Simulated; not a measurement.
**BaAgBi: levels along high-symmetry lines**

```
Ba Ag Bi
1.0
     4.94230    0.00000    0.00000
    -2.47115    4.28016    0.00000
     0.00000    0.00000    9.12510
Ba Ag Bi
2 2 2
Direct
  0.00000 0.00000 0.00000
  0.00000 0.00000 0.50000
  0.33333 0.66667 0.25000
  0.66667 0.33333 0.75000
  0.33333 0.66667 0.75000
  0.66667 0.33333 0.25000
```

Atoms are numbered in the order listed.

The structure is an experimental refinement, used without relaxation.

Spin–orbit coupling is left out, though it moves levels of the heavy atoms by tenths of an eV or more.

Level of theory: DFT, PBE, all-electron LAPW, scalar-relativistic.

Settings: a Γ-centred 7×7×4 k mesh, Fermi–Dirac smearing of 0.08 eV, basis error target 1 meV/atom, no spin polarisation.

Points in fractions of the reciprocal vectors of this cell: Γ (0, 0, 0), M (0.5, 0, 0), K (0.333, 0.333, 0), A (0, 0, 0.5), L (0.5, 0, 0.5), H (0.333, 0.333, 0.5). The path joins them by straight lines in the order Γ–M–K–Γ–A–L–H–A–L; legs that retrace an earlier one aren't tabulated. Energies are in eV from the Fermi level.

Problem. List the levels at L between -14 and 5 eV.

Solution. -13.65 (×2), -13.54 (×2), -13.44 (×2), -10.47 (×2), -4.98 (×2), -4.97 (×2), -4.91 (×2), -4.76 (×2), -4.65 (×2), -3.79 (×2), -1.71 (×2), -1.11 (×2), 0.51 (×2), 1.50 (×2), 3.83 (×2), 3.86 (×2), 4.20 (×2), 4.67 (×2).

Problem. List the levels at M between -14 and 5 eV.

Solution. -13.75, -13.66, -13.56, -13.46, -13.42, -13.40, -10.65, -10.29, -5.08, -4.97 (×2), -4.96, -4.93, -4.82, -4.78, -4.73 (×2), -4.60, -4.08, -3.34, -2.06, -1.53, -1.28, -1.07, 0.09, 0.53, 2.17, 2.86, 3.28, 3.35, 3.60, 3.64, 4.25, 4.52, 4.57.

Problem. List the levels at H between -14 and 5 eV.

Solution. -13.58 (×2), -13.54 (×2), -13.53 (×2), -10.44 (×2), -5.05 (×2), -4.88 (×2), -4.86 (×2), -4.77 (×2), -4.57 (×2), -3.72 (×2), -2.56 (×2), -1.11 (×2), 0.80 (×2), 3.02 (×2), 3.12 (×2), 3.31 (×2), 4.50 (×2).

Problem. What is the band gap?

Solution. None at this level of theory (metallic, semimetallic, or a small gap that the functional closes).

The run behind this (6 atoms in its input) took 2.2 min (wall time) on 2 threads (processor not recorded). The program was a development build.
